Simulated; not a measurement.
# CeInAu: settings compared

input.yaml:

```yaml
crystal:
  lattice:
    - [3.874742, 6.711246, 0.0]
    - [-3.874742, 6.711246, 0.0]
    - [0.0, 0.0, 4.284464]
  atoms:
    - { symbol: Ce, position: [0.585, 0.415, 0.5] }
    - { symbol: Ce, position: [0.415, 0.0, 0.5] }
    - { symbol: Ce, position: [0.0, 0.585, 0.5] }
    - { symbol: Au, position: [0.0, 0.0, 0.5] }
    - { symbol: Au, position: [0.3333, 0.3334, 0.0] }
    - { symbol: Au, position: [0.6667, 0.6666, 0.0] }
    - { symbol: In, position: [0.245, 0.755, 0.0] }
    - { symbol: In, position: [0.755, 1.0, 0.0] }
    - { symbol: In, position: [0.0, 0.245, 0.0] }
  symmetry: { tolerance: 0.0003 }
kpoints:
  mp_grid: { grid: [3, 3, 4], shift: [0, 0, 0] }
magnetization:
  spin_polarized: false
scf:
  occupations: { method: fermi_dirac }
hamiltonian:
  pseudopotentials: { kind: paw }
  xc: pbe
basis:
  ecutwfc: 420
output:
  forces: true
  stress: true
  eigenvalues: true
```

Run with:

```bash
dft run input.yaml --threads 1 --pin off --max-ram 2560MiB --backend cpu --events-out ev --progress --plain --runs-dir out
```

Origin of the cell: a database entry, scaled a little.

The smearing width isn't typed, so it takes its default of 0.1 eV.

Output of this run (shortened):

```
Warning: the atoms were moved onto the symmetric positions of the space group found under crystal.symmetry.tolerance 3.0e-4 (fractional; no operation is sought that the atoms, as they stand i […]
band count auto-derived: 93 (N_el = 132.0; filled up to band 66; 80 by the electrons, moments and atoms)
Pseudopotentials: kind: paw
Pseudopotential: Ce, paw, valence charge 12, recommended cutoff 420 eV (normal), Ce.paw
Pseudopotential: Au, paw, valence charge 19, recommended cutoff 420 eV (normal), Au.paw
Pseudopotential: In, paw, valence charge 13, recommended cutoff 420 eV (normal), In.paw
Functional definition: PBE
  exchange = pbe_x(kappa = kappa, mu = beta*pi^2/3)
  correlation = pbe_c(beta = beta)
Crystal: 9 atoms, lattice volume = 222.829 Å³
Basis set: ecut = 420 eV, 4353 PW (Γ), exchange–correlation on 108×108×60 points (8 copies of the dense FFT grid, shifted against one another)
Bands: 93, of which v1, the nominal top of the filled ones, is band 66 counted from 1 (65 counted from 0)
[… 9 lines left out …]
Initial density: superposition of atomic densities (neutral atoms: chi_scale 0, normalization atom), corrected by the library's trained network
Functional: x = pbe(κ = 0.804, μ = 0.219515), c = pbe(β = 0.066725)
SCF iter   1: F=—  HF=-75974.209758 eV  Δρ=1.94e-3  dr2=5.29e-3
SCF iter   2: F=—  HF=-75974.210104 eV  Δρ=1.07e-3  dr2=2.23e-3
SCF iter   3: F=—  HF=-75974.210528 eV  Δρ=6.85e-4  dr2=8.24e-4
SCF iter   4: F=—  HF=-75974.210571 eV  Δρ=2.19e-4  dr2=9.96e-5
SCF iter   5: F=—  HF=-75974.210445 eV  Δρ=1.02e-4  dr2=3.33e-5
SCF iter   6: F=—  HF=-75974.210453 eV  Δρ=1.33e-4  dr2=2.17e-5
SCF iter   7: F=—  HF=-75974.210442 eV  Δρ=1.68e-5  dr2=1.08e-6
SCF iter   8: F=-75974.210442 eV  HF=-75974.210442 eV  Δρ=4.18e-6  dr2=6.87e-8
SCF 1 converged in 8 iterations: F = -75974.210442 eV  dr2 = 6.87e-8
SCF converged after 8 iterations
Free energy (F): -75974.210442 eV
Harris-Foulkes:  -75974.210442 eV  (|F-HF|=4.22e-8)
Internal energy: -75973.403468 eV  (E = F + TS)
E sigma→0 (E₀):  -75973.806955 eV
Entropy (-TS):   -0.806974 eV (-89.664 meV/atom)
Fermi energy:    14.325797 eV
--- Per-component energies (eV) ---
  E_band       = -959.489627
  E_kinetic    = 3647.029064
  E_local      = -11746.529617  (includes V_loc(G=0)·N_el)
  E_nonlocal   = 1195.413867
  E_hartree    = 4847.445886
  E_xc         = -2000.848685
  E_vxc        = -1868.645844  (∫ρ·V_xc dr)
  E_paw        = -58016.875167  (= ΣΔE_a)
  E_vpaw       = -1881.652916  (= ΣTr[D̂ρ^β])
  E_aug_tail   = 0.004311  (compensation charges beyond the density's cutoff)
  E_ewald      = -13899.043128
  E_smearing   = -0.806974  (= −TS)
  Σ components = -75974.210442   (vs F -75974.210442, Δ=0.00e0)
--- Forces (eV/Å), atoms counted from 1 ---
  atom   1  Ce    -0.036856     0.000000    -0.000000
  atom   2  Ce     0.018428     0.031918     0.000000
  atom   3  Ce     0.018428    -0.031918     0.000000
  atom   4  Au     0.000000     0.000000    -0.000000
  atom   5  Au     0.000000     0.000000    -0.000000
  atom   6  Au     0.000000     0.000000    -0.000000
  atom   7  In     0.304847     0.000000     0.000000
  atom   8  In    -0.152424    -0.264006     0.000000
  atom   9  In    -0.152424     0.264006    -0.000000
  max |Σ_I F_I| component: 1.11e-16 eV/Å
--- Stress (GPa, compression-positive) ---
       -0.136764       0.000000      -0.000000
        0.000000      -0.136764       0.000000
       -0.000000       0.000000       0.642627
  P = ⅓ Tr σ = 0.1230 GPa (1.230 kbar)
```

The same input was run again with these changes:

1. `accuracy` default → medium
2. `kpoints.mp_grid.grid` [3, 3, 4] → [1, 1, 1]; `scf.lower_state_search` default → light; `scf.eigensolver.kind` default → davidson
3. `hamiltonian.dispersion` default → d3bj; `basis.ecutwfc` 420 → "800 eV"; `scf.occupations.method` fermi_dirac → cold; `scf.occupations.width` default → 0.01
4. `magnetization` { spin_polarized: false } → default; `crystal.atoms[0].spin` default → 2.0; `scf.max_iter` default → 80; typed moments: Ce1 2

```csv
run,end,SCF iterations,P (GPa),max force component (eV/Å),gap on mesh (eV),moment (μB),ΔE(σ→0) (meV/atom)
base,converged,8,0.12,0.305,none,–,0
1,converged,8,0.12,0.305,none,–,0.00
2,converged,14,1.40,0.637,–,–,257.63
3,converged,17,-3.40,0.308,none,–,–
4,input refused,0,–,–,–,–,–
```

Energies are compared only where functional, datasets, charge and starting cell are the same.

Not properties of the system: run 2 (too coarse or loose: `kpoints.mp_grid.grid` = [1, 1, 1]).

Caveats of the base run: f shells without a U or exact exchange are poorly placed; no spin polarisation, so a magnetic state may lie lower; no spin-orbit coupling, though heavy elements are present; the k mesh is coarse if the cell is a metal.

The base run took 19 s on 1 thread of Arm Neoverse V1, on a shared host, peak memory 0.53 GiB, from the program's own first density.
